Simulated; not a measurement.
# Nb2CS2: one cell, many SCF starts

Is Nb2CS2 magnetic at this level, in which order, and do all starts find it? Single-point runs from several starts follow. System: Nb2CS2, the deposited crystal structure (space group P-3m1); the cell holds 5 atoms. Source: COD entry 1532142.

Computed with an electronic-structure code (DFT PBE+U, PAW, plane waves, scalar-relativistic; U − J = 2.7 eV on Nb d, unless a step's input says otherwise).

### 1 The system as given

Symmetry: P-3m1, No. 164, trigonal system. The conventional cell has a = 3.269 Å, b = 3.269 Å, c = 8.547 Å, α = 90.00°, β = 90.00°, γ = 120.00°. Nb (site symmetry 3m) has 3 C at 2.24 Å and 3 S at 2.50 Å as nearest neighbours. Around S (site symmetry 3m) lie 3 Nb at 2.50 Å. Around C (site symmetry -3m) lie 6 Nb at 2.24 Å.

Structure file:

```cif
data_structure
_symmetry_space_group_name_H-M 'P-3m1'
_symmetry_Int_Tables_number 164
_cell_length_a 3.2690
_cell_length_b 3.2690
_cell_length_c 8.5470
_cell_angle_alpha 90.000
_cell_angle_beta 90.000
_cell_angle_gamma 120.000
_cell_volume 79.10
loop_
_atom_site_label
_atom_site_type_symbol
_atom_site_symmetry_multiplicity
_atom_site_Wyckoff_symbol
_atom_site_fract_x
_atom_site_fract_y
_atom_site_fract_z
_atom_site_occupancy
Nb1 Nb 2 d 0.33333 0.66667 0.14100 1
S1 S 2 d 0.33333 0.66667 0.66700 1
C1 C 1 a 0.00000 0.00000 0.00000 1
```

Atoms are counted from 1 in the order of input.yaml (C5 and so on).

Planned first: parallel moments, plain SCF; opposed moments +-, plain SCF; no spin polarisation; spin on, no moments given (the program may seed its own), plain SCF. Further starts follow from what these give.

A plain SCF has the search for lower states switched off and ends at the first converged state. 

Site moments are integrals over atomic spheres and don't add up to the total.

### 2 Parallel moments, plain SCF

input.yaml reads:

```yaml
crystal:
  lattice:
    - [3.26900128, 0.0, 0.0]
    - [-1.63450064, 2.83103815, 0.0]
    - [0.0, 0.0, 8.547]
  atoms:
    - { symbol: Nb, position: [0.33333333, 0.66666667, 0.141], spin: 1.0 }
    - { symbol: Nb, position: [0.66666667, 0.33333333, 0.859], spin: 1.0 }
    - { symbol: S, position: [0.33333333, 0.66666667, 0.667] }
    - { symbol: S, position: [0.66666667, 0.33333333, 0.333] }
    - { symbol: C, position: [0.0, 0.0, 0.0] }
magnetization:
  spin_polarized: true
hamiltonian:
  xc: pbe
  pseudopotentials: { kind: paw }
  hubbard: { sites: [{ species: Nb, l: d, u_eff: 2.7 }] }
basis:
  ecutwfc: 420
kpoints:
  mp_grid: { grid: [8, 8, 3] }
scf:
  occupations: { method: gaussian, width: 0.1 }
  lower_state_search: "off"
output:
  forces: true
  stress: true
```

Log, shortened:

```text
Nb: projections on atomic orbitals take those of the free atom [Ar 3d10] 4s2 4p6 4d4 5s1, of charge +0.00 (hamiltonian.pseudopotentials.projection_atoms); the dataset's partial waves leave at most 4.9e-6 of an orbital's norm unspanned inside its sphere
S: projections on atomic orbitals take those of the free atom [Ne] 3s2 3p4, of charge +0.00 (hamiltonian.pseudopotentials.projection_atoms); the dataset's partial waves leave at most 1.6e-7 of an orbital's norm unspanned inside its sphere
C: projections on atomic orbitals take those of the free atom [He] 2s2 2p2, of charge +0.00 (hamiltonian.pseudopotentials.projection_atoms); the dataset's partial waves leave at most 3.7e-9 of an orbital's norm unspanned inside its sphere
[...]
Pseudopotentials: kind: paw
Pseudopotential: Nb, paw, valence charge 13, recommended cutoff 420 eV (normal), Nb.paw
Pseudopotential: S, paw, valence charge 6, recommended cutoff 420 eV (normal), S.paw
Pseudopotential: C, paw, valence charge 4, recommended cutoff 420 eV (normal), C.paw
Functional definition: PBE
[...]
Crystal: 5 atoms, lattice volume = 79.100 Å³
Basis set: ecut = 420 eV, 1565 PW (Γ), exchange–correlation on 48×48×120 points (8 copies of the dense FFT grid, shifted against one another)
Bands: 27, of which v1, the nominal top of the filled ones, is band 21 counted from 1 (20 counted from 0)
Symmetry: 12 space group operations
Space group: P-3m1 (ITA 164), of the structure as read, at distance tolerance 4.3e-5 Å
[...]
WARN: the starting moments were not kept: the SCF closed with an absolute magnetisation of 7.9e-6 μB, where they sum to 2 μB in size (2 sites). That is at most 0.1 of that sum. Measured as dr2_m measures the in/out step, that magnetisation stands 6.0e-12 eV from none, at or under the [...]
the last iteration of the SCF fills more bands at one k-point than at another: 20 at σ=↑ k=21 and 23 at σ=↑ k=0; 20 at σ=↓ k=21 and 23 at σ=↓ k=0 (a band counts as filled where it holds over half of its capacity, the bands of one level by their mean; [...]
SCF converged after 17 iterations
Magnetization: -0.0000 μB (21.0000 up, 21.0000 down)
Absolute magnetization: 0.0000 μB (∫|ρ↑−ρ↓|, with the PAW one-centre terms)
Spin contamination: 0.0000 ħ² per cell (⟨S²⟩ above its minimum at these occupations)
Per-site moments (μB) at R_I (Å): [(-1.7701287570989735e-6, 0.923710302668482), (-1.7701287571034742e-6, 0.923710302668482), (1.842697158420812e-7, 1.031669252960231), (1.8426971584661903e-7, 1.031669252960231), (-1.3729733064754382e-8, 0.923710302668482)]
Free energy (F): -11157.662156 eV
[...]
E sigma→0 (E₀):  -11157.657194 eV
Entropy (-TS):   -0.009923 eV (-1.985 meV/atom)
Fermi energy:    12.637401 eV
[...]
--- Forces (eV/Å), atoms counted from 1 ---
  atom   1  Nb    -0.00000000     0.00000000    -0.15139594
  atom   2  Nb    -0.00000000    -0.00000000     0.15139594
  atom   3  S      0.00000000     0.00000000     0.17654723
  atom   4  S     -0.00000000    -0.00000000    -0.17654723
  atom   5  C      0.00000000     0.00000000     0.00000000
[...]
--- Stress (GPa, compression-positive) ---
        2.624533       0.000000      -0.000000
        0.000000       2.624533       0.000000
       -0.000000       0.000000       0.782475
  P = ⅓ Tr σ = 2.0105 GPa (20.105 kbar)
Occupation matrices written to <dir>
```

Wall time 6.2 s (2 threads of an Arm CPU, shared host); peak memory 0.45 GiB.

End: non-magnetic, no gap on the k-mesh.

### 3 Opposed moments +-, plain SCF

input.yaml, as its differences from that of step 2:

```diff
@@ -7,3 +7,3 @@
     - { symbol: Nb, position: [0.33333333, 0.66666667, 0.141], spin: 1.0 }
-    - { symbol: Nb, position: [0.66666667, 0.33333333, 0.859], spin: 1.0 }
+    - { symbol: Nb, position: [0.66666667, 0.33333333, 0.859], spin: -1.0 }
     - { symbol: S, position: [0.33333333, 0.66666667, 0.667] }
```

Log, shortened:

```text
[... 16 lines as in an earlier run ...]
Symmetry: 6 space group operations
Space group: P3m1 (ITA 156), of the structure as read, at distance tolerance 4.3e-5 Å
Magnetic group: BNS 164.87 (UNI 1317), of the structure as read, at distance tolerance 4.3e-5 Å
k-points: 25 of 192 (time reversal used)
[... 8 lines as in an earlier run ...]
Starting moments: Σ|m| = 2 μB on 2 of 5 sites
Starting magnetic order: antiferromagnet; an inversion exchanges its spin sublattices: spin-degenerate at every k-point
[... 2 lines as in an earlier run ...]
SCF iter   1: F=—  HF=-11168.119327 eV  |F-HF|=—  |Δ(HF+E_count)|=         —  Δρ=7.37e-2 (↑7.37e-2 ↓7.37e-2)  dr2=9.07e1  dr2_m=3.74e-1  M=0.000 μB ∫|m|=1.114 μB  β_m=0.30  ethr=3.10e-3  ⟨swp⟩=7.0  Hψ=6710  notcnv=0
[...]
spin=Collinear: Resta preconditioning applied to the charge; magnetization (m = ρ↑ − ρ↓) channel mixes plain (no charge-response kernel on spin).
[...]
[... 1 line as in an earlier run ...]
[...]
WARN: the starting moments were not kept: the SCF closed with an absolute magnetisation of 8.4e-6 μB, where they sum to 2 μB in size (2 sites). That is at most 0.1 of that sum. Measured as dr2_m measures the in/out step, that magnetisation stands 4.5e-12 eV from none, at or under the [...]
[... 1 line as in an earlier run ...]
[...]
SCF converged after 16 iterations
Magnetization: 0.0000 μB (21.0000 up, 21.0000 down)
Absolute magnetization: 0.0000 μB (∫|ρ↑−ρ↓|, with the PAW one-centre terms)
Spin contamination: 0.0000 ħ² per cell (⟨S²⟩ above its minimum at these occupations)
Per-site moments (μB) at R_I (Å): [(1.5219614652779025e-6, 0.923710302668482), (-1.520063360626244e-6, 0.923710302668482), (8.183652017248957e-7, 1.031669252960231), (-8.181080840662611e-7, 1.031669252960231), (-3.6113270275035657e-10, 0.923710302668482)]
Free energy (F): -11157.662156 eV
[...]
E sigma→0 (E₀):  -11157.657194 eV
Entropy (-TS):   -0.009923 eV (-1.985 meV/atom)
Fermi energy:    12.637408 eV
[... 29 lines left out: energy terms, forces, stress ...]
Occupation matrices written to <dir>
```

Run time: 9.9 s. Hardware: 2 threads of an Arm CPU, shared host; peak memory 0.41 GiB.

Nothing new: the 16 iterations lead to the state found in step 2 (non-magnetic).

### 4 No spin polarisation

input.yaml, as its differences from that of step 3:

```diff
@@ -6,4 +6,4 @@
   atoms:
-    - { symbol: Nb, position: [0.33333333, 0.66666667, 0.141], spin: 1.0 }
-    - { symbol: Nb, position: [0.66666667, 0.33333333, 0.859], spin: -1.0 }
+    - { symbol: Nb, position: [0.33333333, 0.66666667, 0.141] }
+    - { symbol: Nb, position: [0.66666667, 0.33333333, 0.859] }
     - { symbol: S, position: [0.33333333, 0.66666667, 0.667] }
@@ -11,4 +11,2 @@
     - { symbol: C, position: [0.0, 0.0, 0.0] }
-magnetization:
-  spin_polarized: true
 hamiltonian:
```

Log, shortened:

```text
[... 15 lines as in an earlier run ...]
Bands: 26, of which v1, the nominal top of the filled ones, is band 21 counted from 1 (20 counted from 0)
[... 10 lines as in an earlier run ...]
[...]
[... 2 lines as in an earlier run ...]
SCF iter   1: F=—  HF=-11162.278852 eV  |F-HF|=—  |Δ(HF+E_count)|=         —  Δρ=1.05e-1  dr2=2.65e1  ethr=3.10e-3  ⟨swp⟩=6.3  Hψ=3094  notcnv=0
[...]
SCF iter  10: F=-11157.662156 eV  HF=-11157.662156 eV  |F-HF|=3.18e-10  |Δ(HF+E_count)|=   1.21e-7  Δρ=2.25e-6  dr2=5.49e-9  ethr=2.38e-10  ⟨swp⟩=5.0  Hψ=2341  notcnv=0
the last iteration of the SCF fills more bands at one k-point than at another: 20 at k=21 and 23 at k=0 (a band counts as filled where it holds over half of its capacity, the bands of one level by their mean; [...]
SCF converged after 10 iterations
Free energy (F): -11157.662156 eV
[...]
E sigma→0 (E₀):  -11157.657194 eV
Entropy (-TS):   -0.009923 eV (-1.985 meV/atom)
Fermi energy:    12.637391 eV
[... 29 lines left out: energy terms, forces, stress ...]
Occupation matrices written to <dir>
```

Wall time 2.6 s (2 threads of an Arm CPU, shared host); peak memory 0.4 GiB.

This is the state of step 2 again (non-magnetic), after 10 iterations.

### 5 Spin on, no moments given (the program may seed its own), plain SCF

input.yaml, as its differences from that of step 4:

```diff
@@ -25 +25,3 @@
   stress: true
+magnetization:
+  spin_polarized: true
```

Log, shortened:

```text
[... 3 lines as in an earlier run ...]
band count auto-derived: 29 (N_el = 42.0; filled up to band 21; 26 by the electrons, moments and atoms)
[... 12 lines as in an earlier run ...]
Bands: 29, of which v1, the nominal top of the filled ones, is band 21 counted from 1 (20 counted from 0)
[... 10 lines as in an earlier run ...]
[...]
[... 2 lines as in an earlier run ...]
SCF iter   1: F=—  HF=-11165.442249 eV  |F-HF|=—  |Δ(HF+E_count)|=         —  Δρ=5.98e-2 (↑5.98e-2 ↓5.98e-2)  dr2=6.08e1  dr2_m=0.00e0  M=0.000 μB ∫|m|=0.000 μB  β_m=0.30  ethr=3.10e-3  ⟨swp⟩=7.4  Hψ=3636  notcnv=0
[...]
[... 1 line as in an earlier run ...]
[...]
[... 1 line as in an earlier run ...]
[...]
SCF iter  13: F=-11157.662156 eV  HF=-11157.662156 eV  |F-HF|=5.14e-9  |Δ(HF+E_count)|=   3.54e-7  Δρ=3.57e-6 (↑3.57e-6 ↓3.57e-6)  dr2=8.46e-8  dr2_m=0.00e0  M=0.000 μB ∫|m|=0.000 μB  ethr=2.38e-10  ⟨swp⟩=4.6  Hψ=2255  notcnv=0
[... 1 line as in an earlier run ...]
[...]
this state was not tested for a lower state beside it, because too few of the mixer's solves of this state at the end of the SCF gave a reading for the test (the SCF was short, the solves that were read can be of a state that the SCF has left, the mixer's history had been emptied shortly [...]
SCF converged after 13 iterations
Magnetization: 0.0000 μB (21.0000 up, 21.0000 down)
Absolute magnetization: 0.0000 μB (∫|ρ↑−ρ↓|)
Spin contamination: 0.0000 ħ² per cell (⟨S²⟩ above its minimum at these occupations)
Per-site moments (μB) at R_I (Å): [(0.0, 0.923710302668482), (0.0, 0.923710302668482), (0.0, 1.031669252960231), (0.0, 1.031669252960231), (0.0, 0.923710302668482)]
Free energy (F): -11157.662156 eV
[...]
E sigma→0 (E₀):  -11157.657194 eV
Entropy (-TS):   -0.009923 eV (-1.985 meV/atom)
Fermi energy:    12.637378 eV
[... 29 lines left out: energy terms, forces, stress ...]
Occupation matrices written to <dir>
```

Wall time 4.1 s (2 threads of an Arm CPU, shared host); peak memory 0.45 GiB.

This is the state of step 2 again (non-magnetic), after 13 iterations.

### 6 Parallel moments scaled by 0.03, plain SCF

input.yaml, as its differences from that of step 5:

```diff
@@ -6,4 +6,4 @@
   atoms:
-    - { symbol: Nb, position: [0.33333333, 0.66666667, 0.141] }
-    - { symbol: Nb, position: [0.66666667, 0.33333333, 0.859] }
+    - { symbol: Nb, position: [0.33333333, 0.66666667, 0.141], spin: 0.03 }
+    - { symbol: Nb, position: [0.66666667, 0.33333333, 0.859], spin: 0.03 }
     - { symbol: S, position: [0.33333333, 0.66666667, 0.667] }
@@ -11,2 +11,4 @@
     - { symbol: C, position: [0.0, 0.0, 0.0] }
+magnetization:
+  spin_polarized: true
 hamiltonian:
@@ -25,3 +27 @@
   stress: true
-magnetization:
-  spin_polarized: true
```

Log, shortened:

```text
[... 28 lines as in an earlier run ...]
Starting moments: Σ|m| = 0.06 μB on 2 of 5 sites
[... 2 lines as in an earlier run ...]
SCF iter   1: F=—  HF=-11168.431286 eV  |F-HF|=—  |Δ(HF+E_count)|=         —  Δρ=7.01e-2 (↑7.01e-2 ↓7.01e-2)  dr2=9.02e1  dr2_m=4.18e-4  M=0.014 μB ∫|m|=0.029 μB  β_m=0.30  ethr=3.10e-3  ⟨swp⟩=7.0  Hψ=6695  notcnv=0
[...]
[... 1 line as in an earlier run ...]
[...]
spin-set hold released at iteration 7 (site moments contracting): the magnetisation degrees of freedom join the quasi-Newton model from the next iteration; the mixer history was flushed
[...]
SCF iter  15: F=-11157.662156 eV  HF=-11157.662156 eV  |F-HF|=2.78e-10  |Δ(HF+E_count)|=   9.37e-9  Δρ=6.30e-7 (↑5.67e-7 ↓6.30e-7)  dr2=1.16e-9  dr2_m=9.60e-12  M=-0.000 μB ∫|m|=0.000 μB  ethr=6.59e-11  ⟨swp⟩=2.0  Hψ=4133  notcnv=0
WARN: the starting moments were not kept: the SCF closed with an absolute magnetisation of 1.5e-5 μB, where they sum to 0.06 μB in size (2 sites). That is at most 0.1 of that sum. Measured as dr2_m measures the in/out step, that magnetisation stands 1.7e-11 eV from none, at or under the [...]
[... 1 line as in an earlier run ...]
[...]
SCF converged after 15 iterations
Magnetization: -0.0000 μB (21.0000 up, 21.0000 down)
Absolute magnetization: 0.0000 μB (∫|ρ↑−ρ↓|, with the PAW one-centre terms)
Spin contamination: 0.0000 ħ² per cell (⟨S²⟩ above its minimum at these occupations)
Per-site moments (μB) at R_I (Å): [(-2.9854886199311085e-6, 0.923710302668482), (-2.985488619914311e-6, 0.923710302668482), (7.942193303277444e-7, 1.031669252960231), (7.942193303305819e-7, 1.031669252960231), (1.5547761516799738e-6, 0.923710302668482)]
Free energy (F): -11157.662156 eV
[...]
E sigma→0 (E₀):  -11157.657194 eV
Entropy (-TS):   -0.009923 eV (-1.985 meV/atom)
Fermi energy:    12.637395 eV
[... 29 lines left out: energy terms, forces, stress ...]
Occupation matrices written to <dir>
```

It took 5.7 s on 2 threads of an Arm CPU, shared host; peak memory 0.45 GiB.

The run ends in the same state as step 2 (non-magnetic); it took 15 iterations.

### 7 Moments +- scaled by 1.4, plain SCF

input.yaml, as its differences from that of step 6:

```diff
@@ -6,4 +6,4 @@
   atoms:
-    - { symbol: Nb, position: [0.33333333, 0.66666667, 0.141], spin: 0.03 }
-    - { symbol: Nb, position: [0.66666667, 0.33333333, 0.859], spin: 0.03 }
+    - { symbol: Nb, position: [0.33333333, 0.66666667, 0.141], spin: 1.4 }
+    - { symbol: Nb, position: [0.66666667, 0.33333333, 0.859], spin: -1.4 }
     - { symbol: S, position: [0.33333333, 0.66666667, 0.667] }
```

Log, shortened:

```text
[... 15 lines as in an earlier run ...]
Bands: 28, of which v1, the nominal top of the filled ones, is band 21 counted from 1 (20 counted from 0)
[... 12 lines as in an earlier run ...]
Starting moments: Σ|m| = 2.8 μB on 2 of 5 sites
Starting magnetic order: antiferromagnet; an inversion exchanges its spin sublattices: spin-degenerate at every k-point
[... 2 lines as in an earlier run ...]
SCF iter   1: F=—  HF=-11167.815757 eV  |F-HF|=—  |Δ(HF+E_count)|=         —  Δρ=7.70e-2 (↑7.70e-2 ↓7.70e-2)  dr2=9.12e1  dr2_m=7.37e-1  M=-0.000 μB ∫|m|=1.546 μB  β_m=0.30  ethr=3.10e-3  ⟨swp⟩=7.7  Hψ=7178  notcnv=0
[...]
[... 1 line as in an earlier run ...]
[...]
[... 1 line as in an earlier run ...]
[...]
spin-set hold released at iteration 7 (site moments contracting): the magnetisation degrees of freedom join the quasi-Newton model from the next iteration; the mixer history was flushed
[...]
SCF iter  16: F=-11157.662156 eV  HF=-11157.662156 eV  |F-HF|=7.49e-10  |Δ(HF+E_count)|=   3.11e-9  Δρ=2.57e-7 (↑2.57e-7 ↓2.49e-7)  dr2=1.28e-9  dr2_m=8.55e-12  M=-0.000 μB ∫|m|=0.000 μB  ethr=8.09e-12  ⟨swp⟩=1.1  Hψ=3568  notcnv=0
WARN: the starting moments were not kept: the SCF closed with an absolute magnetisation of 1.8e-5 μB, where they sum to 2.8 μB in size (2 sites). That is at most 0.1 of that sum. Measured as dr2_m measures the in/out step, that magnetisation stands 2.5e-11 eV from none, at or under the [...]
[... 1 line as in an earlier run ...]
[...]
SCF converged after 16 iterations
Magnetization: -0.0000 μB (21.0000 up, 21.0000 down)
Absolute magnetization: 0.0000 μB (∫|ρ↑−ρ↓|, with the PAW one-centre terms)
Spin contamination: 0.0000 ħ² per cell (⟨S²⟩ above its minimum at these occupations)
Per-site moments (μB) at R_I (Å): [(3.802339963428419e-6, 0.923710302668482), (-3.815382331284983e-6, 0.923710302668482), (1.4793195521293268e-6, 1.031669252960231), (-1.475762739498212e-6, 1.031669252960231), (1.3675515770704721e-9, 0.923710302668482)]
Free energy (F): -11157.662156 eV
[...]
E sigma→0 (E₀):  -11157.657194 eV
Entropy (-TS):   -0.009923 eV (-1.985 meV/atom)
Fermi energy:    12.637410 eV
[... 29 lines left out: energy terms, forces, stress ...]
Occupation matrices written to <dir>
```

Wall time 10 s (2 threads of an Arm CPU, shared host); peak memory 0.42 GiB.

This is the state of step 2 again (non-magnetic), after 16 iterations.

### 8 A moment on one site alone, plain SCF

input.yaml, as its differences from that of step 7:

```diff
@@ -6,4 +6,4 @@
   atoms:
-    - { symbol: Nb, position: [0.33333333, 0.66666667, 0.141], spin: 1.4 }
-    - { symbol: Nb, position: [0.66666667, 0.33333333, 0.859], spin: -1.4 }
+    - { symbol: Nb, position: [0.33333333, 0.66666667, 0.141] }
+    - { symbol: Nb, position: [0.66666667, 0.33333333, 0.859], spin: 1.0 }
     - { symbol: S, position: [0.33333333, 0.66666667, 0.667] }
```

Log, shortened:

```text
[... 18 lines as in an earlier run ...]
Magnetic group: BNS 156.49 (UNI 1279), of the structure as read, at distance tolerance 4.3e-5 Å
[... 9 lines as in an earlier run ...]
Starting moments: Σ|m| = 1 μB on 1 of 5 sites
[... 2 lines as in an earlier run ...]
SCF iter   1: F=—  HF=-11168.255353 eV  |F-HF|=—  |Δ(HF+E_count)|=         —  Δρ=7.27e-2 (↑7.27e-2 ↓7.16e-2)  dr2=9.05e1  dr2_m=2.12e-1  M=0.223 μB ∫|m|=0.588 μB  β_m=0.30  ethr=3.10e-3  ⟨swp⟩=7.0  Hψ=6704  notcnv=0
[...]
[... 1 line as in an earlier run ...]
[...]
spin-set hold released at iteration 7 (site moments contracting): the magnetisation degrees of freedom join the quasi-Newton model from the next iteration; the mixer history was flushed
[...]
SCF iter  18: F=-11157.662156 eV  HF=-11157.662156 eV  |F-HF|=1.82e-11  |Δ(HF+E_count)|=  6.64e-10  Δρ=1.72e-7 (↑1.72e-7 ↓1.28e-7)  dr2=1.45e-10  dr2_m=8.66e-12  M=0.000 μB ∫|m|=0.000 μB  ethr=3.10e-12  ⟨swp⟩=1.0  Hψ=3464  notcnv=0
WARN: the starting moments were not kept: the SCF closed with an absolute magnetisation of 1.3e-5 μB, where they sum to 1 μB in size (1 site). That is at most 0.1 of that sum. Measured as dr2_m measures the in/out step, that magnetisation stands 1.7e-11 eV from none, at or under the [...]
[... 1 line as in an earlier run ...]
[...]
SCF converged after 18 iterations
Magnetization: 0.0000 μB (21.0000 up, 21.0000 down)
Absolute magnetization: 0.0000 μB (∫|ρ↑−ρ↓|, with the PAW one-centre terms)
Spin contamination: 0.0000 ħ² per cell (⟨S²⟩ above its minimum at these occupations)
Per-site moments (μB) at R_I (Å): [(1.6414528720148381e-6, 0.923710302668482), (3.8811410019198125e-6, 0.923710302668482), (-4.82014979516041e-7, 1.031669252960231), (-1.3718194908571766e-7, 1.031669252960231), (-1.075948569652415e-6, 0.923710302668482)]
Free energy (F): -11157.662156 eV
[...]
E sigma→0 (E₀):  -11157.657194 eV
Entropy (-TS):   -0.009923 eV (-1.985 meV/atom)
Fermi energy:    12.637403 eV
[... 29 lines left out: energy terms, forces, stress ...]
Occupation matrices written to <dir>
```

Wall time 11 s (2 threads of an Arm CPU, shared host); peak memory 0.41 GiB.

Nothing new: the 18 iterations lead to the state found in step 2 (non-magnetic).

(Part 1 of 2 ends here.)
